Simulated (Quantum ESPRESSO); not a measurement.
The system is Mo2C.

```
CELL_PARAMETERS angstrom
3.05605 0.00000 0.00000
-1.52802 2.64662 0.00000
0.00000 0.00000 4.63896
ATOMIC_POSITIONS crystal
Mo 0.66667 0.33333 0.75023
Mo 0.33333 0.66667 0.24977
C 0.00000 0.00000 0.50000
```

The cell comes from a database or a generator and needn't be the stable form of this composition.

Base run:

```yaml
Program: Quantum ESPRESSO 7.5
Functional: PBEsol
Potentials_or_basis: GBRV 1.5 PBEsol
Cutoff: 612 eV
Density_cutoff: 4898 eV
k_mesh: 10 × 10 × 6
Occupations: fermi-dirac, width 0.05 eV
Spin: no spin polarisation
```

Its results: band gap on the k mesh none (metal or under the smearing width); pressure -6.6 GPa; largest force 0.136 eV/Å.

The run is repeated on the same cell with these changes: functional from PBEsol to LDA; potentials or basis from GBRV 1.5 PBEsol to GBRV 1.5 LDA. What comes out?

Band gap on the k mesh none (metal or under the smearing width); pressure -11.1 GPa; largest force 0.225 eV/Å.

Wall time of the runs with 3 atoms in the input: LDA band structure, 16 s; PBEsol band structure, 18 s. They ran on 2 MPI ranks of Intel Xeon 6975P-C (Granite Rapids). The times give a sense of scale, and aren't a controlled comparison. The hosts were shared with other jobs.
